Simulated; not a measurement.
# Cs2TeI6, a database entry at a rescaled volume

```
I Cs Te
1.0
     0.00000    5.89531    5.89531
     5.89531    0.00000    5.89531
     5.89531    5.89531    0.00000
I Cs Te
6 2 1
Direct
  0.75000 0.25000 0.25000
  0.25000 0.75000 0.25000
  0.25000 0.75000 0.75000
  0.75000 0.25000 0.75000
  0.25000 0.25000 0.75000
  0.75000 0.75000 0.25000
  0.25000 0.25000 0.25000
  0.75000 0.75000 0.75000
  0.00000 0.00000 0.00000
```

Method: PBE, no spin polarisation; PAW, plane waves to 420 eV, 4×4×4 Γ-centred mesh, fermi-dirac occupations (width 0.1 eV), atoms fixed.

Is the cell too large or too small?

The pressure is 0.8 GPa (compression positive), so with the atoms held at these fractions the cell would first expand.

Describe some of the short contacts.

I–Te at 2.95 Å: least valence density 0.35 e/Å³ and ELF 0.54 there. Cs–I at 4.17 Å: least valence density 0.04 e/Å³ and ELF 0.03 there, so no covalent bond. Both are smooth PAW fields, read partly inside the augmentation spheres.

Give the Bader charges.

Bader charges in e: Cs +0.84, Te +0.85, I -0.42. In the mean Te gives up most and I takes most.

Is it stable against the elements?

-0.83 eV an atom against the elements' usual phases (free molecules for gases, crystals otherwise, with no correction for O₂ or N₂), so it is bound against them; other compounds may still compete. Relaxing would lower it.

What is the character of the valence top and the conduction bottom?

Within 0.7 eV of the edges, the states project mainly on I p (97 %) below the gap and on I p (48 %) and Te p (45 %) above it.

Metal or insulator? Give the gap.

The gap is 1.31 eV, indirect (the least direct gap found is 1.65 eV).

Where is the largest force?

The largest is on I2 (and as large on other atoms): 0.09 eV/Å, components (0.00, 0.09, 0.00). It makes 180° with the line to a nearest neighbour, Te9 at 2.95 Å, pointing away from it.

Origin: a database entry at a rescaled volume. Caveats: no spin-orbit coupling, which can shift this gap by tenths of an eV.

The run behind this (9 atoms in its input) needed 1.8 min of wall time on one thread (processor not recorded). The program was a development build.
